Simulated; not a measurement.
Ti: Ge on a Ti site

Level of theory: DFT PBE, scalar-relativistic, plane waves, PAW. Run with 420 eV cutoff, 4×4×3 k-mesh, Gaussian smearing of 0.10 eV, no spin polarisation.

Host crystal, relaxed:

```xyz
3
Lattice="4.5795 0.0000 0.0000 -2.2898 3.9660 0.0000 0.0000 0.0000 2.8322" Properties=species:S:1:pos:R:3 pbc="T T T"
Ti    0.0000    0.0000    0.0000
Ti    0.0000    2.6440    1.4161
Ti    2.2898    1.3220    1.4161
```

Supercell of 27 atoms, rows in host cell vectors: -1 1 0; 2 1 0; 0 0 -3. Atoms relax at the host's cell, keeping the symmetry that the supercell leaves at the site. The cell is small, so energies carry finite-size errors of tenths of an eV. The host is a metal. Atoms are taken from and returned to the elements' standard states.

Defect: Ge on a Ti site at (0.000, 0.000, 0.000) of the host cell.

Question: What is the formation energy of the neutral defect?

Answer: -1.00 eV.

Question: Does the neutral defect carry a moment, and how do its surroundings relax?

Answer: The neutral run had no spin polarisation, so a moment wasn't tested. The nearest neighbours before are 2 Ti at 2.83 Å; after relaxation the atoms near the site are 2 Ti at 2.83 Å; the largest move is 0.01 Å.

Cost: 4 of the runs behind this (inputs of 2 to 27 atoms) took 1.4 to 40 s of wall time each, on 1 to 4 threads of AMD EPYC 7R43 (Zen 3) or Intel Xeon Platinum 8581C (Emerald Rapids), where recorded. Some machines were shared, so the times are rough. The program was a development build.
